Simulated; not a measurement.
Nb3B4:

```
Nb B
1.0
    -1.56850    1.65250    7.41000
     1.56850   -1.65250    7.41000
     1.56850    1.65250   -7.41000
Nb B
3 4
Cartesian
  1.5685 0.0000 0.0000
  0.0000 0.0000 12.1524
  0.0000 0.0000 2.6676
  0.0000 0.0000 9.2477
  0.0000 0.0000 5.5723
  0.0000 1.6525 0.8299
  1.5685 0.0000 6.5801
```

Base run:

| Property | Result |
| --- | --- |
| Program | unnamed code |
| Functional | LDA |
| Potentials or basis | built-in PAW |
| Cutoff | 420 eV |
| Density cutoff | 1680 eV |
| k mesh | 12 × 12 × 12 |
| Occupations | fermi-dirac, width 0.05 eV |
| Spin | no spin polarisation |

Its results: band gap on the k mesh none (metal or under the smearing width); pressure -17.1 GPa; largest force 2.602 eV/Å.

The run is repeated on the same cell with these changes: functional from LDA to r2SCAN; cutoff from 420 eV to 500 eV; density cutoff from 1680 eV to 2000 eV. What comes out?

Band gap on the k mesh none (metal or under the smearing width); pressure -8.7 GPa; largest force 2.705 eV/Å.

Caveats: the PAW data sets come from PBE, with cores solved anew for the run's functional, which leaves a small shift of forces and pressure; forces of over 1 eV/Å show positions far from the minimum, so gaps and moduli don't describe the material at rest.

Not every run made on this cell is shown here.

Wall-clock times with 7 atoms in the input: LDA band structure, 49 s; r2SCAN band structure, 83 s. They ran on 4 threads of Intel Xeon at 2.5 GHz (Skylake/Cascade Lake). The times give a sense of scale, and aren't a controlled comparison. The hosts were shared with other jobs. The program was a development build.
